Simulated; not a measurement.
ScBi:

```
Bi Sc
1.0
     0.00000    3.01210    3.01210
     3.01210    0.00000    3.01210
     3.01210    3.01210    0.00000
Bi Sc
1 1
Direct
  0.00000 0.00000 0.00000
  0.50000 0.50000 0.50000
```

The cell comes from a database or a generator and needn't be the stable form of this composition.

Base run:

| Property | Result |
| --- | --- |
| Program | unnamed code |
| Functional | LDA |
| Potentials or basis | all-electron LAPW, scalar-relativistic |
| Cutoff | 205 eV (chosen from the basis error) |
| Basis error allowed | 0.001 eV/atom |
| k mesh | 8 × 8 × 8 |
| Occupations | gaussian, width 0.02 eV |
| Spin | no spin polarisation |

Its results: band gap on the k mesh none (metal or under the smearing width); pressure -4.4 GPa.

Q: The run is repeated on the same cell with these changes: functional from LDA to PBE. What comes out?

A: Band gap on the k mesh none (metal or under the smearing width); pressure 0.3 GPa.

PBE binds less tightly than LDA, so the same cell stands under more pressure.

Caveats: spin-orbit coupling is left out, which moves the levels of the heavy elements.

Wall time of the runs with 2 atoms in the input: LDA single point, 8.7 s; PBE single point, 8.9 s. They ran on one thread of Arm Neoverse V1. This isn't a like-for-like benchmark. The hosts were shared, and the program was a development build.
